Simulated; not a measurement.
MnNi3:

```xyz
4
Lattice="3.5930 0.0000 0.0000 0.0000 3.5930 0.0000 0.0000 0.0000 3.5930" Properties=species:S:1:pos:R:3 pbc="T T T"
Ni    1.7965    1.7965    0.0000
Ni    1.7965    0.0000    1.7965
Ni    0.0000    1.7965    1.7965
Mn    0.0000    0.0000    0.0000
```

Base run:

```yaml
Program: an electronic-structure code
Functional: PBE
Potentials_or_basis: built-in PAW
Cutoff: "420 eV (not typed: the program's choice for these potentials)"
k_mesh: 6 × 6 × 6
Occupations: fermi-dirac, width 0.05 eV
Spin: collinear spin, ferromagnetic start
Starting_moments: "[2.0, 2.0, 2.0, 8.0] μB"
Fixed_moment: 14 μB
```

Its results: pressure 79.8 GPa; site moments Ni +2.42; Mn +4.71 μB.

**Question.** The run is repeated on the same cell with these changes: fixed moment from 14 μB to 1.8 μB; moments at the start from [2.0, 2.0, 2.0, 8.0] to [0.26, 0.26, 0.26, 1.03]. What comes out?

**Answer.** Pressure -8.7 GPa; site moments Ni -0.17; Mn +2.26 μB.

Caveats: the total moment is fixed, so each spin has its own Fermi level; the thresholds are loose for stress; the pressure on the cell as given is tens of GPa (some runs).

Time and hardware: of two timed runs behind this (PBE single point; inputs of 4 atoms), the shorter took 4 s of wall time and the longer 5.7 s, on 2 threads of Arm Neoverse V1. The hosts were shared with other jobs. The program was a development build.
